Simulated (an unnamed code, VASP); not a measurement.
# One calculation of HgSe, two programs

```xyz
2
Lattice="0.0000 2.9046 2.9046 2.9046 0.0000 2.9046 2.9046 2.9046 0.0000" Properties=species:S:1:pos:R:3 pbc="T T T"
Hg    0.0000    0.0000    0.0000
Se    2.9046    2.9046    2.9046
```

Measurements of this composition are mostly on another form, of space group No. 216.

Alike in both runs: task single point; functional LDA; k mesh 6 × 6 × 6; occupations gaussian, width 0.1 eV; no spin polarisation.

|  | VASP | unnamed code |
| --- | --- | --- |
| version | VASP 6.6.1 | unnamed code |
| potentials or method | VASP PAW LDA potentials, release 64 (Hg, Se) | scalar-relativistic, plane waves, PAW |
| plane-wave cutoff (eV) | 520 | 420 |
| valence electrons in the cell | 18 | 36 |

|  | VASP | unnamed code | unnamed code less VASP |
| --- | --- | --- | --- |
| gap on the k mesh at the Fermi level (eV) | none | none | - |
| pressure (GPa) | -6.2 | -6.6 | -0.44 |

A gap of «none» marks a metal or a gap that the smearing closes. The two sets of potentials don't hold the same shells in valence.

The runs have no spin-orbit coupling, so splittings on Hg are missing.
